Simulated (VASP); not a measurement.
# TaGe2: relaxation of cell and atoms with PBEsol

TaGe2:

```
Ta Ge
1.0
     4.94256    0.00000    0.00000
    -2.47128    4.28039    0.00000
     0.00000    0.00000    6.73724
Ta Ge
3 6
Direct
  0.50000 0.00000 0.50000
  0.50000 0.50000 0.83333
  0.00000 0.50000 0.16667
  0.16400 0.32800 0.50000
  0.83600 0.16400 0.83333
  0.67200 0.83600 0.16667
  0.83600 0.67200 0.50000
  0.16400 0.83600 0.83333
  0.32800 0.16400 0.16667
```

- Program: VASP 6.6.1
- Task: relaxation of cell and atoms
- Functional: PBEsol
- Potentials or basis: VASP PAW PBE potentials, release 64 (Ta_pv, Ge_d)
- Cutoff: 600 eV
- k mesh: 9 × 9 × 6
- Occupations: methfessel-paxton, width 0.1 eV
- Spin: no spin polarisation
- Further INCAR settings: ALGO = Normal; EDIFF = 1e-07; IBRION = 2; EDIFFG = -0.005; NSW = 90; ISIF = 3

```json
{
 "Energy gained by relaxing": "0.0 meV/atom",
 "Ionic steps": "2",
 "Pressure after relaxing": "0.0 GPa",
 "Band gap on the k mesh": "none (metal or under the smearing width)"
}
```

Final structure:
```
Ta Ge
1.0
     4.94309    0.00000    0.00000
    -2.47155    4.28084    0.00000
     0.00000    0.00000    6.73544
Ta Ge
3 6
Direct
  0.50000 0.00000 0.50000
  0.50000 0.50000 0.83333
  0.00000 0.50000 0.16667
  0.16402 0.32804 0.50000
  0.83598 0.16402 0.83333
  0.67196 0.83598 0.16667
  0.83598 0.67196 0.50000
  0.16402 0.83598 0.83333
  0.32804 0.16402 0.16667
```

Levels at points of the mesh, in eV from the Fermi level:
| k point | band 56 | band 57 | band 58 | band 59 | band 60 | band 61 | band 62 | band 63 |
| --- | --- | --- | --- | --- | --- | --- | --- | --- |
| (0.00, 0.00, 0.00) | -2.36 | -2.21 | -2.21 | -1.56 | 0.90 | 2.48 | 2.72 | 2.72 |
| (0.00, 0.00, 0.50) | -1.90 | -1.90 | -1.78 | 1.04 | 1.04 | 2.18 | 2.18 | 2.93 |

It took 3.8 min on 4 MPI ranks on Intel(R) Xeon(R) Platinum 8259CL CPU @ 2.50GHz (Skylake/Cascade Lake) (shared host), peak memory 0.58 GiB a rank.

Caveat: the PAW data sets were made with another functional, which shifts forces and pressure a little. The run has no spin-orbit coupling, so splittings on Ta are missing.
